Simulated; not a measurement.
Ta: the effect of functional

The system is Ta.

```
CELL_PARAMETERS angstrom
2.86117 0.00000 0.00000
-1.43059 2.47785 0.00000
0.00000 0.00000 5.09645
ATOMIC_POSITIONS crystal
Ta 0.33333 0.66667 0.25000
Ta 0.66667 0.33333 0.75000
```

This isn't the form of Ta at room conditions, which is bcc.

The cell isn't the ideal one: volume scaled by 0.96.

Alike in all runs:

| Item | Value |
| --- | --- |
| Program | unnamed code |
| Task | single point |
| Potentials or basis | all-electron LAPW, scalar-relativistic |
| Basis error allowed | 0.001 eV/atom |
| k mesh | 11 × 11 × 5 |
| Occupations | fermi-dirac, width 0.05 eV |
| Spin | no spin polarisation |

| functional | cutoff | pressure (GPa) |
| --- | --- | --- |
| LDA | 262 eV (chosen from the basis error) | ? |
| PBEsol | 261 eV (chosen from the basis error) | 0.3 |
| r2SCAN | 261 eV (chosen from the basis error) | 4.4 |

Question: What does the run with functional LDA give?

Answer: Pressure -4.7 GPa.

Wall-clock times with 2 atoms in the input: PBEsol single point, 90 s; LDA single point, 94 s; r2SCAN single point, 1.9 min. They ran on one thread of Intel Xeon at 2.5 GHz (Skylake/Cascade Lake). This isn't a like-for-like benchmark. The hosts were shared, so the times are rough. The program was a development build.
